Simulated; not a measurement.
# Zn: equation of state with RPBE

The system is Zn.

```
Zn
1.0
     2.67000    0.00000    0.00000
    -1.33500    2.31229    0.00000
     0.00000    0.00000    4.96600
Zn
2
Direct
  0.66667 0.33333 0.75000
  0.33333 0.66667 0.25000
```

```yaml
Program: an electronic-structure code
Task: equation of state
Functional: RPBE
Potentials_or_basis: PseudoDojo LDA
Cutoff: 1143 eV
Density_cutoff: 4572 eV
k_mesh: 11 × 11 × 6
Occupations: cold, width 0.1 eV
Spin: collinear spin, zero start
Starting_moments: "[0.0, 0.0] μB"
```

| Item | Value |
| --- | --- |
| Equilibrium volume | 16.40 Å³/atom (rough: see the caveat) |
| Bulk modulus at fixed shape and positions | 60 GPa (rough) |

Energy against volume, from the lowest point:
```
volume (Å³/atom)  energy (meV/atom)
          14.410              58.39
          14.716              39.96
          15.023              25.54
          15.330              14.70
          15.636               7.06
          15.943               2.26
          16.249               0.00
```

All runs of the series together: 100 s on 1 thread of Arm Neoverse V1 (shared host).

Caveat: the potentials were made for another functional, which shifts forces and pressure; the minimum lies near or beyond the end of the volumes run; the cell was scaled at fixed shape and fractional positions, which overstates the stiffness of a crystal with free parameters, most of all of layers and chains.
